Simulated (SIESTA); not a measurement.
WSeS: band structure with PBEsol

WSeS, a slab with vacuum:

```xyz
12
Lattice="3.2534 0.0000 0.0000 -1.6267 2.8175 0.0000 0.0000 0.0000 36.9301" Properties=species:S:1:pos:R:3 pbc="T T T"
W     0.0000    1.8784   24.2839
W     0.0000    1.8784   10.4060
W     0.0000    0.0000   17.3440
W     0.0000    0.0000    3.4684
Se    0.0000    0.0000   22.5750
Se    0.0000    1.8784   19.0529
Se    0.0000    1.8784   15.6360
Se    0.0000    0.0000   25.9924
S     0.0000    0.0000    8.8553
S     0.0000    1.8784    5.0197
S     0.0000    1.8784    1.9170
S     0.0000    0.0000   11.9578
```

| Quantity | Value |
| --- | --- |
| Program | SIESTA 5.4.2 |
| Task | band structure |
| Functional | PBEsol |
| Potentials or basis | PseudoDojo 0.4 standard (PBEsol files) |
| Basis | DZP (energy shift 0.003 Ry; two zetas on semicore shells) |
| Grid cutoff | 800 Ry |
| Energy shift | 0.003 Ry |
| k mesh | 9 × 9 × 1 |
| Occupations | fermi-dirac, width 0.05 eV |
| Spin | no spin polarisation |

```
Largest force           : 0.428 eV/Å
Band gap on the k mesh  : 0.80 eV, direct
Band gap along the path : 0.80 eV, direct
```

Forces in eV/Å, atoms in the order of the input:
```
W    0.000  0.000 -0.049
W    0.000  0.000  0.014
W    0.000  0.000  0.032
W    0.000  0.000  0.006
Se   0.000  0.000 -0.374
Se   0.000  0.000  0.380
Se   0.000  0.000 -0.428
Se   0.000  0.000  0.356
S    0.000  0.000 -0.020
S    0.000  0.000  0.010
S    0.000  0.000  0.029
S    0.000  0.000  0.043
```

Stress tensor (GPa, compression positive):
```
-1.18  0.00  0.00
 0.00 -1.18  0.00
 0.00  0.00  0.63
```

Levels at the corners of the path, in eV from the valence-band top:
| point | band 70 | band 71 | band 72 | band 73 | band 74 | band 75 |
| --- | --- | --- | --- | --- | --- | --- |
| Γ | -0.56 | -0.35 | -0.20 | 2.12 | 2.12 | 2.12 |
| M | -1.08 | -0.80 | -0.74 | 1.78 | 1.79 | 2.25 |
| K | -0.77 | -0.07 | 0.00 | 0.80 | 0.80 | 1.77 |
| Γ | -0.56 | -0.35 | -0.20 | 2.12 | 2.12 | 2.12 |
| A | -0.56 | -0.35 | -0.20 | 2.12 | 2.12 | 2.12 |
| L | -1.08 | -0.80 | -0.74 | 1.78 | 1.79 | 2.25 |
| H | -0.77 | -0.07 | 0.00 | 0.80 | 0.80 | 1.77 |
| A | -0.56 | -0.35 | -0.20 | 2.12 | 2.12 | 2.12 |
| L | -1.08 | -0.80 | -0.74 | 1.78 | 1.79 | 2.25 |
| M | -1.08 | -0.80 | -0.74 | 1.78 | 1.79 | 2.25 |
| K | -0.77 | -0.07 | 0.00 | 0.80 | 0.80 | 1.77 |
| H | -0.77 | -0.07 | 0.00 | 0.80 | 0.80 | 1.77 |

Run time: 2.8 min on 1 thread of Intel(R) Xeon(R) 6975P-C (Granite Rapids), with other jobs on the host, peak memory 0.9 GiB.

Caveat: short orbitals over semicore shells can move pressures by several GPa; spin-orbit coupling is left out, which moves the levels of the heavy elements; the basis of atomic orbitals isn't converged, which shifts pressures, moduli and gaps. Expect the measured gap to be larger: semilocal functionals such as PBEsol lack the derivative discontinuity.
